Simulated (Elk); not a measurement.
## CuI in Elk: the effect of functional

Crystal: CuI.

```
CELL_PARAMETERS angstrom
4.31000 0.00000 0.00000
-2.15500 3.73257 0.00000
0.00000 0.00000 7.09000
ATOMIC_POSITIONS crystal
I 0.66667 0.33333 0.88500
I 0.33333 0.66667 0.38500
Cu 0.66667 0.33333 0.50000
Cu 0.33333 0.66667 0.00000
```

Measurements of this composition are mostly on another form, of space group No. 216.

Alike in all runs:

| Quantity | Value |
| --- | --- |
| Program | Elk 11.2.3 (patched build) |
| Task | band structure |
| Potentials or basis | APW+lo |
| rgkmax | 8 |
| k mesh | 7 × 7 × 4 |
| Occupations | fermi-dirac, width 0.05 eV |
| Spin | no spin polarisation |

| functional | gap on the mesh (eV) |
| --- | --- |
| PBEsol | 0.99 |
| LDA | ? |
| TB-mBJ | 2.25 |

Q: What does the run with functional LDA give?

A: gap on the mesh 0.92 eV.

Caveats: spin-orbit coupling is left out, which moves the levels of the heavy elements; some core charge leaks from the spheres; this is a model potential without an energy functional, so only levels have meaning (some runs).

Wall times with 4 atoms in the input: LDA band structure, 98 s; PBEsol band structure, 2 min; TB-mBJ band structure, 14 min. They ran on 4 threads of Arm Neoverse V1. Launch command: `OMP_NUM_THREADS=4 elk`. The times give a sense of scale, and aren't a controlled comparison. The hosts were shared with other jobs, which can slow a run.
